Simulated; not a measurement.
ZnSO₄, space group F-43m, a scan of the Hubbard U

With the program, Python API.

Run as a notebook:

```python
import warnings

import dft as az
import numpy as np
```

```python
def count_gap(report):
    # lowest empty less highest filled band, counting bands; zero where they overlap
    return max(report.get("gap_by_band_count_ev") or 0.0, 0.0)
```

```python
warnings.simplefilter("ignore", az.DeckWarning)

system = (
    az.Lattice.fcc(7.745608)
    .space_group(216)
    .atom("Zn", [0.25, 0.25, 0.75])
    .atom("S", [0.0, 0.0, 0.0])
    .atom("O", [0.108293, 0.108293, 0.891707])
    .primitive()
)
```

```python
system.resolved().sites[-1]
```

    Site(symbol='O', position=(0.891707, 0.891707, 0.891707), moment=None, axis=None, held=None, saved=None)

```python
calculation = (
    system.calculation()
    .functional(az.Functional.LDA)
    .basis(17 * az.Ha)
    .kpoints(4)
    .occupations("Fixed")
    .band_table()
)
rows = []
for u in [0.0, 1.5, 3.0, 4.5, 6.0]:
    data = calculation.hubbard("Zn", "d", u_eff=u).run().report
    shell = data["hubbard"]["n_scf"]
    rows.append((u, count_gap(data), sum(shell) / len(shell), data["n_iterations"]))
lines = [",".join(["U_eff eV", "gap by band count eV", "Zn d occupation (projector)", "iterations"])] + [",".join(f"{v:.4f}" if isinstance(v, float) else str(v) for v in row) for row in rows]
print("\n".join(lines))
with open("plus_u.csv", "w") as handle:
    handle.write("\n".join(lines) + "\n")
```

    U_eff eV,gap by band count eV,Zn d occupation (projector),iterations
    0.0000,4.6126,9.9653,9
    1.5000,4.6156,9.9679,9
    3.0000,4.6184,9.9702,9
    4.5000,4.6208,9.9723,9
    6.0000,4.6231,9.9742,9

From U = 0 to 6 eV the gap on the mesh goes from 4.61 eV to 4.62 eV.

Reading the output:
- Semilocal gaps usually lie well under measured ones.
- Under fixed occupations the level called the Fermi level is the highest filled one on the SCF mesh; off the mesh a filled band can lie a little above it.
- The structure comes from a database of computed cells and needn't be a stable or known phase.
- Gaps and levels are Kohn-Sham values on a finite set of k-points.
- Shell occupations and the effect of U depend on the projectors; a run with no .spin step is spin-unpolarised, and each U may end in a state that isn't the lowest.
- Timing: 18 s on 1 thread of Arm Neoverse V1 (shared host), peak memory 0.39 GiB.
